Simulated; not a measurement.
All cells below were computed with PBE (plane-wave PAW, no spin polarisation, atoms fixed as given).

**Question.** Rank them by pressure, from most stretched to most compressed.
A.
CsNbF6 (420 eV, 5×5×5 mesh on the cell that ran, as a rule the primitive one, fermi-dirac 0.1 eV)
```cif
data_structure
_symmetry_space_group_name_H-M 'R-3:H'
_symmetry_Int_Tables_number 148
_cell_length_a 7.9495
_cell_length_b 7.9495
_cell_length_c 8.2487
_cell_angle_alpha 90.000
_cell_angle_beta 90.000
_cell_angle_gamma 120.000
_cell_volume 451.44
loop_
_atom_site_label
_atom_site_type_symbol
_atom_site_symmetry_multiplicity
_atom_site_Wyckoff_symbol
_atom_site_fract_x
_atom_site_fract_y
_atom_site_fract_z
_atom_site_occupancy
Cs1 Cs 3 a 0.00000 0.00000 0.00000 1
F1 F 18 f 0.84277 0.05843 0.36523 1
Nb1 Nb 3 b 0.00000 0.00000 0.50000 1
```
B.
K4ZnAs2 (420 eV, 5×5×5 mesh on the cell that ran, as a rule the primitive one, methfessel-paxton 0.1718 eV)
```cif
data_structure
_symmetry_space_group_name_H-M 'R-3m:H'
_symmetry_Int_Tables_number 166
_cell_length_a 5.8019
_cell_length_b 5.8019
_cell_length_c 27.0930
_cell_angle_alpha 90.000
_cell_angle_beta 90.000
_cell_angle_gamma 120.000
_cell_volume 789.82
loop_
_atom_site_label
_atom_site_type_symbol
_atom_site_symmetry_multiplicity
_atom_site_Wyckoff_symbol
_atom_site_fract_x
_atom_site_fract_y
_atom_site_fract_z
_atom_site_occupancy
K1 K 6 c 0.00000 0.00000 0.20880 1
K2 K 6 c 0.33333 0.66667 0.05146 1
Zn1 Zn 3 a 0.00000 0.00000 0.00000 1
As1 As 6 c 0.00000 0.00000 0.08535 1
```
C.
BaP2Ir2 (420 eV, 9×9×9 mesh on the cell that ran, as a rule the primitive one, fermi-dirac 0.1 eV)
```
P Ir Ba
1.0
     0.00000    3.91072    0.00000
     3.91072    0.00000    0.00000
     1.95536    1.95536   -6.22980
P Ir Ba
2 2 1
Direct
  0.35230 0.35230 0.29540
  0.64770 0.64770 0.70460
  0.75000 0.25000 0.50000
  0.25000 0.75000 0.50000
  0.00000 0.00000 0.00000
```

**Answer.** B (0.0 GPa), A (3.4 GPa), C (8.7 GPa).

Origins: CsNbF6, a database entry at a rescaled volume; K4ZnAs2, a database entry at a rescaled volume; BaP2Ir2, a database entry at a rescaled volume. Caveats for one or more cells: wide smearing.

Time and hardware: 3 timed runs behind this (inputs of 5 to 8 atoms) needed 73 to 88 s of wall time each, on one thread (processor not recorded). The program was a development build.
